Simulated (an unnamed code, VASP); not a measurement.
This is a calculation of PtS2 for the unnamed code.

input.yaml

```yaml
crystal:
  lattice:
    - [3.5432, 0.0, 0.0]
    - [-1.7716, 3.0685012107, 0.0]
    - [0.0, 0.0, 5.0388]
  atoms:
    - { symbol: Pt, position: [0.0, 0.0, 0.0] }
    - { symbol: S, position: [0.6666666667, 0.3333333333, 0.773] }
    - { symbol: S, position: [0.3333333333, 0.6666666667, 0.227] }
hamiltonian:
  xc: pbe
  pseudopotentials: { kind: paw }
kpoints:
  mp_grid: { grid: [9, 9, 5] }
scf:
  occupations: { method: fermi_dirac, width: 0.05 }
output:
  forces: true
  stress: true
  eigenvalues: true
relax:
  f_tol: 0.01
  max_steps: 40
  cell: { stress_tol: 0.05 }
```

Potentials or basis: unnamed-code PAW.

The run is started by

```sh
$ dft run input.yaml --threads 2 --pin off --max-ram 5632MiB --backend cpu --events-out ev --progress --plain --runs-dir out
```

Translate it to VASP 6.6.1. Potentials there: VASP PAW PBE potentials, release 64 (Pt_GW, S_GW).

As run (the cutoff follows the program's own potentials):

The input INCAR:

```
PREC = Accurate
ENCUT = 630
EDIFF = 1E-6
ISMEAR = -1
SIGMA = 0.05
LREAL = False
LASPH = True
NELM = 60
ALGO = Fast
ISIF = 3
LWAVE = False
LCHARG = False
GGA = PE
IBRION = 2
NSW = 40
EDIFFG = -0.01
```

KPOINTS

```
Automatic mesh
0
Gamma
  9 9 5
```

Contents of POSCAR:

```
PtS2
1.0
    3.5432000000      0.0000000000      0.0000000000
   -1.7716000000      3.0685012107      0.0000000000
    0.0000000000      0.0000000000      5.0388000000
Pt S
1 2
Direct
    0.0000000000      0.0000000000      0.0000000000
    0.6666666667      0.3333333333      0.7730000000
    0.3333333333      0.6666666667      0.2270000000
```

Potentials or basis: VASP PAW PBE potentials, release 64 (Pt_GW, S_GW).

Command:

```console
$ cat potpaw_PBE.64/Pt_GW/POTCAR potpaw_PBE.64/S_GW/POTCAR > POTCAR
$ mpirun -np 1 vasp_std > vasp.out
```

Both were run:

|  | VASP | unnamed code | unnamed code less VASP |
| --- | --- | --- | --- |
| gap on the k mesh at the Fermi level, each at its own relaxed structure (eV) | 1.45 | 1.57 | +0.123 |
| relaxed volume (Å³/atom) | 22.71 | 23.99 | +1.281 |
| relaxed cell length with the largest relative difference (Å) | 6.154 | 6.496 | +0.3420 |
| energy change over the relaxation (meV/atom) | -65 | -67 | -2.6 |

One of these differences is far larger than is usual between the two programs; its cause wasn't traced. The two sets of potentials don't hold the same shells in valence.

Caveats: the volume moved by over 15 %; spin-orbit coupling is left out, which moves the levels of the heavy elements; this functional lacks dispersion, which binds the layers, so the pressure and a relaxed spacing across them are unreliable, and here the layers came unbound; an odd mesh through Γ misses points on the zone boundary, where band edges often lie (VASP); the volume moved by +24 % from the deposited cell, more than functionals usually miss (VASP); odd divisions of the mesh miss points on the zone boundary, where band edges often lie, so the gap on the mesh can be too wide (unnamed code); the plane-wave basis is chosen anew once the cell has moved, so the energies of steps on either side of that aren't comparable (unnamed code). Zero-point motion and thermal expansion aren't in these numbers.

Cost of the runs:

|  | unnamed code | VASP |
| --- | --- | --- |
| wall time | 37 s | not given |
| run on | 2 threads | 1 core |
| processor | Arm Neoverse V1 | Intel Xeon 6975P-C (Granite Rapids) |
| launch command | `dft run input.yaml --threads 2 --pin off --max-ram 5632MiB --backend cpu --events-out ev --progress --plain --runs-dir out` | `mpirun -np 1 vasp_std > vasp.out` |

Each run was timed once on a shared host, so it is rough. The unnamed code's time covers its whole relaxation, of 18 steps. The unnamed code was a development build.
